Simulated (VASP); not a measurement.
# Nb3Si: single point with PBE

The system is Nb3Si.

```
Nb Si
1.0
     4.22000    0.00000    0.00000
     0.00000    4.22000    0.00000
     0.00000    0.00000    4.22000
Nb Si
3 1
Cartesian
  0.0000 2.1100 2.1100
  2.1100 0.0000 2.1100
  2.1100 2.1100 0.0000
  0.0000 0.0000 0.0000
```

```yaml
Program: VASP 6.6.1
Task: single point
Functional: PBE
Potentials_or_basis: VASP PAW PBE potentials, release 64 (Nb_sv, Si)
Cutoff: 520 eV
k_mesh: 6 × 6 × 6
Occupations: fermi-dirac, width 0.15 eV
Spin: no spin polarisation
Dipole_correction: no
Further_INCAR_settings: ALGO = Normal; EDIFF = 1e-06; NBANDS = 30
```

The pressure is -15.4 GPa and the band gap on the k mesh is none (metal or under the smearing width).

Levels at points of the mesh, in eV from the Fermi level:
```
           k point  band 20  band 21  band 22  band 23  band 24  band 25
(0.00, 0.00, 0.00)    -0.44    -0.44    -0.44     1.36     1.36     1.36
(0.50, 0.00, 0.00)    -0.07    -0.07     0.19     0.21     1.20     1.48
(0.50, 0.50, 0.00)    -1.09     0.02     0.02     0.89     1.23     1.23
(0.50, 0.50, 0.50)    -0.11    -0.11    -0.11     1.22     1.22     1.22
```

Run time: 22 s on 1 thread of Intel(R) Xeon(R) 6975P-C (Granite Rapids), on a shared host, peak memory 0.19 GiB.

Caveat: so large a pressure means that the cell lies far from this level's equilibrium, or that cutoff or potentials fall short.
